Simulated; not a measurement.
Ga3Ir: course of a relaxation

These are results of DFT PBEsol, scalar-relativistic, plane waves, PAW, not measurements. (420 eV cutoff, 16×16×16 k-mesh, Gaussian smearing of 0.10 eV, no spin polarisation)

What was changed in ZrGa3: Zr → Ir on all its sites, cell and atoms relaxed.

Spin–orbit coupling is left out, which can shift energies with elements as heavy as these.

Command:

```bash
dft run input.yaml --threads 1 --pin off --max-ram 2560MiB --backend cpu --events-out ev --progress --plain --runs-dir out
```

Input:

```yaml
crystal:
  lattice:
    - [-1.8485158958, 1.8485158958, 4.3260813149]
    - [1.8485158958, -1.8485158958, 4.3260813149]
    - [1.8485158958, 1.8485158958, -4.3260813149]
  atoms:
    - { symbol: Ir, position: [0.0, 0.0, 0.0] }
    - { symbol: Ga, position: [0.5, 0.5, 0.0] }
    - { symbol: Ga, position: [0.75, 0.25, 0.5] }
    - { symbol: Ga, position: [0.25, 0.75, 0.5] }
basis:
  ecutwfc: 420
kpoints:
  mp_grid: { grid: [16, 16, 16] }
hamiltonian:
  xc: pbesol
scf:
  occupations: { method: gaussian, width: 0.1 }
output:
  forces: true
  stress: true
  eigenvalues: true
  write_density: true
  write_potential: true
  elf: true
  volumetric_format: npy
relax:
  adjacent_minimum: "off"
  f_tol: 0.01
  max_steps: 60
  cell: { stress_tol: 0.1 }
```

F is the free energy. Steps run on the plane waves of an earlier cell, but the last one, and at times one on the way, on a freshly chosen basis, so a repeated geometry can differ a little in energy.

Steps:

| step | F − F(1) (eV) | largest force component (eV/Å) | V (Å³/atom) | P (GPa) |
| --- | --- | --- | --- | --- |
| 1 | 0.0000 | 0.000 | 14.782 | 1.65 |
| 2 | -0.2528 | 0.000 | 14.715 | 0.33 |
| 3 | -0.3950 | 0.000 | 14.402 | 3.21 |
| 4 | -0.4428 | 0.000 | 15.011 | -2.12 |
| 5 | -0.4548 | 0.000 | 14.759 | 0.01 |
| 6 | -0.4550 | 0.000 | 14.757 | -0.01 |
| 7 | -0.4561 | 0.000 | 14.757 | 0.06 |
| 8 | -0.4562 | 0.000 | 14.764 | 0.01 |
| 9 | -0.4562 | 0.000 | 14.764 | 0.01 |

Relaxed structure:

```
CELL_PARAMETERS angstrom
-1.97863 1.97863 3.77123
1.97863 -1.97863 3.77123
1.97863 1.97863 -3.77123
ATOMIC_POSITIONS crystal
Ir 0.00000 0.00000 0.00000
Ga 0.50000 0.50000 0.00000
Ga 0.75000 0.25000 0.50000
Ga 0.25000 0.75000 0.50000
```

It takes space group I4/mmm (No. 139, tetragonal). Conventional cell: a = 3.957 Å, b = 3.957 Å, c = 7.542 Å, α = 90.00°, β = 90.00°, γ = 90.00°. Ir (site symmetry 4/mmm) has 12 Ga at 2.73 to 2.80 Å as nearest neighbours. Around Ga (site symmetry 4/mmm) lie 8 Ga at 2.73 Å and 4 Ir at 2.80 Å. Around Ga (site symmetry -4m2) lie 4 Ir at 2.73 Å and 8 Ga at 2.73 to 2.80 Å.

The run converged. Time: 5.3 min on 1 thread of Intel(R) Xeon(R) Platinum 8488C (Sapphire Rapids) (shared host), peak memory 0.93 GiB.